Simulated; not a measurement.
## La3Tl: energy above given cell and pressure as volume ratio varies

All results are calculated. Plane-wave density functional theory, PAW datasets, Gaussian smearing 0.05 eV: equation of state, the given zero-pressure cell scaled in volume with shape and atoms relaxed.

The cell before it is scaled or strained (space group I4/mmm, No. 139):
```
CELL_PARAMETERS angstrom
-2.46460 2.46460 5.23070
2.46460 -2.46460 5.23070
2.46460 2.46460 -5.23070
ATOMIC_POSITIONS crystal
La 0.75000 0.25000 0.50000
La 0.25000 0.75000 0.50000
La 0.50000 0.50000 0.00000
Tl 0.00000 0.00000 0.00000
```

Settings of every row: functional r2SCAN; exact exchange fraction 0; fraction rule fixed; exchange screening 0 Å⁻¹; dispersion D3(BJ)-ATM; spin treatment none; moment partition spheres; spin axis none; wave cutoff 500 eV; k mesh 8x8x8.

Atom hubbard u: 0 on all atoms.

Limits: no spin-orbit coupling, which matters for these elements; the cell comes from a prototype or a list of computed structures and needn't be the stable phase.

| row | volume ratio | V (Å³/atom) | energy above given cell (meV per atom) | pressure (GPa) |
| --- | --- | --- | --- | --- |
| 1 | 0.96 | 30.503 | 6.59 | 1.78 |
| 2 | 0.98 | 31.139 | ? | ? |
| 3 | 1 | 31.774 | 0 | 0 |
| 4 | 1.02 | 32.409 | 1.6 | -0.77 |
| 5 | 1.04 | 33.045 | 5.96 | -1.45 |

Question: what energy above given cell and pressure should row 2 give?

Worked fit of energy above given cell. Take u = (V_r/V)^(2/3) − 1 with V_r = 32.091 Å³ an atom, which is twice the finite (Eulerian) strain; such expansions in the strain, on which the Birch-Murnaghan equation of state is built, carry the rest volume and the bulk modulus. The shown rows have u = 0.03441, 0.00664, -0.00655, -0.01934. Least squares give energy above given cell = 0.425 − 119.07 × u + 8664.5 × u² meV per atom; a straight line predicts inner rows, each left out in turn, worse (root mean square 3.8 against 0.047 meV per atom). The rows lie off it by 0.00, -0.02, 0.02, -0.01. Its lowest point lies at u = 0.0069, or V = 31.76 Å³ an atom, and the curvature there gives the bulk modulus with shape and atoms relaxed, B = (4/9)(1 + u)² E″(u)/V = 39.4 GPa. The withheld row has u = 0.02028, so the fit gives 0.425 − 119.07 × (0.02028) + 8664.5 × (0.02028)² = 1.57 meV per atom.

The calculation gave 1.53 meV per atom. The fit lies 0.04 meV per atom (2.6 % of the value, 0.61 % of the column's range) above it; its largest miss of a shown row is 0.02 meV per atom.

Worked fit of pressure. Take u = (V_r/V)^(2/3) − 1 with V_r = 32.091 Å³ an atom, which is twice the finite (Eulerian) strain; such expansions in the strain, on which the Birch-Murnaghan equation of state is built, carry the rest volume and the bulk modulus. The shown rows have u = 0.03441, 0.00664, -0.00655, -0.01934. Least squares give pressure = −0.394 + 57.76 × u + 157.9 × u² GPa; a straight line predicts inner rows, each left out in turn, worse (root mean square 0.069 against 0.0094 GPa). All shown rows lie on it to the printed digit. The pressure vanishes at u = 0.0067, or V = 31.77 Å³ an atom, and there the bulk modulus with shape and atoms relaxed is B = −V dP/dV = (2/3)(1 + u) dP/du = 40.2 GPa. The withheld row has u = 0.02028, so the fit gives −0.394 + 57.76 × (0.02028) + 157.9 × (0.02028)² = 0.84 GPa.

The calculation gave 0.83 GPa. The fit lies 0.01 GPa (0.31 % of the column's range) above it, one unit of the last digit.

Timing: 5 of the runs behind this (inputs of 4 atoms) took 19 to 27 s of wall time each (median 26 s), on 4 threads of Arm Neoverse V1. Launch command: `dft run input.yaml --threads 4 --pin off --max-ram 6144MiB --backend cpu --events-out ev --progress --plain --runs-dir out`. The hosts were shared, and the program was a development build.
